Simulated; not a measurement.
Geometry optimisation: input, command and trajectory.

```yaml
crystal:
  lattice:
    - [3.3301020821, 0.0, 0.0]
    - [-1.665051041, 2.8839530003, 0.0]
    - [0.0, 0.0, 5.0908558972]
  atoms:
    - { symbol: Fe, position: [0.0, 0.0, 0.0] }
    - { symbol: Fe, position: [0.0, 0.0, 0.5] }
    - { symbol: S, position: [0.3333333333, 0.6666666667, 0.25] }
    - { symbol: S, position: [0.6666666667, 0.3333333333, 0.75] }
basis:
  ecutwfc: 420
kpoints:
  mp_grid: { grid: [15, 15, 8] }
hamiltonian:
  xc: pbesol
scf:
  occupations: { method: gaussian, width: 0.1 }
output:
  forces: true
  stress: true
  eigenvalues: true
relax:
  adjacent_minimum: "off"
  f_tol: 0.005
  max_steps: 50
  cell: { stress_tol: 0.05 }
```

```bash
dft run input.yaml --threads 1 --pin off --max-ram 2560MiB --backend cpu --events-out ev --progress --plain --runs-dir out
```

Method: DFT PBEsol, scalar-relativistic, plane waves, PAW.

Of 5 frames 5 are shown, positions in Å and forces in eV/Å; the SCF threshold varies from step to step. Steps run on the plane waves of an earlier cell, with a Pulay correction in the pressure. The basis is chosen afresh for the last frame, the zero of the energies, and at times for earlier ones too; energy and pressure step there, also at an unchanged geometry.

```xyz
4
Lattice="3.3301 0.0000 0.0000 -1.6651 2.8840 0.0000 0.0000 0.0000 5.0909" Properties=species:S:1:pos:R:3:forces:R:3 pbc="T T T" step=1 free_energy_over_end_meV_per_atom=14.57 pressure_GPa=-8.29
Fe    0.0000    0.0000    0.0000    0.0000    0.0000    0.0000
Fe    0.0000    0.0000    2.5454    0.0000    0.0000    0.0000
S     0.0000    1.9226    1.2727    0.0000    0.0000    0.0000
S     1.6651    0.9613    3.8181    0.0000    0.0000    0.0000
4
Lattice="3.3036 0.0000 0.0000 -1.6518 2.8610 0.0000 0.0000 0.0000 5.0486" Properties=species:S:1:pos:R:3:forces:R:3 pbc="T T T" step=2 free_energy_over_end_meV_per_atom=3.07 pressure_GPa=-4.03
Fe    0.0000    0.0000    0.0000    0.0000    0.0000    0.0000
Fe    0.0000    0.0000    2.5243    0.0000    0.0000    0.0000
S     0.0000    1.9073    1.2622    0.0000    0.0000    0.0000
S     1.6518    0.9537    3.7865    0.0000    0.0000    0.0000
4
Lattice="3.2800 0.0000 0.0000 -1.6400 2.8405 0.0000 0.0000 0.0000 5.0076" Properties=species:S:1:pos:R:3:forces:R:3 pbc="T T T" step=3 free_energy_over_end_meV_per_atom=-0.15 pressure_GPa=0.38
Fe    0.0000    0.0000    0.0000    0.0000    0.0000    0.0000
Fe    0.0000    0.0000    2.5038    0.0000    0.0000    0.0000
S     0.0000    1.8937    1.2519    0.0000    0.0000    0.0000
S     1.6400    0.9468    3.7557    0.0000    0.0000    0.0000
4
Lattice="3.2818 0.0000 0.0000 -1.6409 2.8422 0.0000 0.0000 0.0000 5.0111" Properties=species:S:1:pos:R:3:forces:R:3 pbc="T T T" step=4 free_energy_over_end_meV_per_atom=-0.17 pressure_GPa=0.00
Fe    0.0000    0.0000    0.0000    0.0000    0.0000    0.0000
Fe    0.0000    0.0000    2.5055    0.0000    0.0000    0.0000
S     0.0000    1.8948    1.2528    0.0000    0.0000    0.0000
S     1.6409    0.9474    3.7583    0.0000    0.0000    0.0000
4
Lattice="3.2818 0.0000 0.0000 -1.6409 2.8422 0.0000 0.0000 0.0000 5.0111" Properties=species:S:1:pos:R:3:forces:R:3 pbc="T T T" step=5 free_energy_over_end_meV_per_atom=0.00 pressure_GPa=-0.01
Fe    0.0000    0.0000    0.0000    0.0000    0.0000    0.0000
Fe    0.0000    0.0000    2.5055    0.0000    0.0000    0.0000
S     0.0000    1.8948    1.2528    0.0000    0.0000    0.0000
S     1.6409    0.9474    3.7583    0.0000    0.0000    0.0000
```

Time: 38 s on 1 thread of Arm Neoverse V2 (shared host), peak memory 0.43 GiB.

Spin polarisation was left out, and a magnetic state may lie lower.